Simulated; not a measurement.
# Te$_{2}$Mo: Cu on a Te site

Computed with DFT PBE+D3(BJ), scalar-relativistic, plane waves, PAW. Run with 420 eV cutoff, 2×2×2 k-mesh, shifted by half a step, Gaussian smearing of 0.01 eV, collinear spin.

Host crystal, relaxed:

```
Te Mo
1.0
     3.49523    0.00000    0.00000
    -1.74762    3.02696    0.00000
     0.00000    0.00000    7.62440
Te Mo
2 1
Direct
  0.33333 0.66667 0.76142
  0.33333 0.66667 0.23858
  0.00000 0.00000 0.00000
```

Supercell of 36 atoms, rows in host cell vectors: -2 0 -1; 2 2 -1; 0 -2 -1. Atoms relax at the host's cell from a start displaced at random by 0.05 Å near the defect, so other minima may exist. The cell is small, so energies carry finite-size errors of tenths of an eV. The host's Kohn–Sham gap is 0.87 eV. Atoms are taken from and returned to the elements' standard states. Charged cells are corrected for image charges with the computed static dielectric tensor (mean 15.4) and aligned with the host's potential at far atoms (alignment terms reach 0.21 eV; the program doubts the alignment in some charges, where it is up to 0.21 eV). No band-filling term is added, and the Fermi level counts from the host's valence band top.

Spin-orbit coupling is left out, which matters for the bands and energies of heavy elements. Starting moments were lost in some runs.

Defect: Cu on a Te site at (0.333, 0.667, 0.761) of the host cell.

(1) What is the formation energy of the neutral defect?

(2) Does the neutral defect carry a moment, and how do its surroundings relax?

(3) Charges +1, 0, -1 were computed. Which is stable where in the gap?

Results:

(1) 2.86 eV.

(2) It changes the cell's moment by 1.00 μB. The nearest neighbours before are 3 Mo at 2.72 Å; after relaxation the atoms near the site are 2 Mo at 2.61 Å, 1 Mo at 2.62 Å, 1 Te at 3.32 Å, 1 Te at 3.33 Å; the largest move is 0.22 Å.

(3) Among the charges computed the stable one is +1 at the valence band top, changing to 0 at 0.41 eV, changing to -1 at 0.70 eV. Levels between neighbouring charges: (+1/0) 0.41 eV, (0/-1) 0.70 eV.

Wall time of the runs with 36 atoms in the input, where recorded: PBE+D3(BJ) single point, 38 s on 4 threads of Arm Neoverse V2; PBE+D3(BJ) relaxation (3 runs), 6.5 to 9.1 min each on 4 threads of Intel Xeon 6975P-C (Granite Rapids). Launch command: `dft run input.yaml --threads 4 --pin off --max-ram 10240MiB --backend cpu --events-out ev --progress --plain --runs-dir out`. Each time covers all that its run computed. The machines were shared, so the times are rough. The program was a development build.
